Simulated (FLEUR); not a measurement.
Crystal: TlI.

```
Tl I
1.0
     4.19800    0.00000    0.00000
     0.00000    4.19800    0.00000
     0.00000    0.00000    4.19800
Tl I
1 1
Direct
  0.00000 0.00000 0.00000
  0.50000 0.50000 0.50000
```

Base run:

- Program: FLEUR MaX-R8.1 (later development tree)
- Functional: PBEsol
- Potentials or basis: all-electron
- Basis: FLAPW
- Kmax: 4.1 1/bohr
- k mesh: 6 × 6 × 6
- Occupations: fermi-dirac, width 0.05 eV
- Spin: no spin polarisation

Its results: band gap on the k mesh 1.52 eV, indirect (least direct gap 1.87 eV).

**Question.** The run is repeated on the same cell with these changes: functional from PBEsol to LDA. What comes out?

**Answer.** Band gap on the k mesh 1.47 eV, indirect (least direct gap 1.82 eV).

Caveats: spin-orbit coupling is left out, which as a rule narrows the gap of such compounds by several tenths of an eV.

Wall times with 2 atoms in the input: LDA band structure, 37 s on one thread of Intel Xeon 6975P-C (Granite Rapids); PBEsol single point, 83 s on one thread of Arm Neoverse V2. Each time covers all that its run computed. The hosts were shared, so the times are rough.
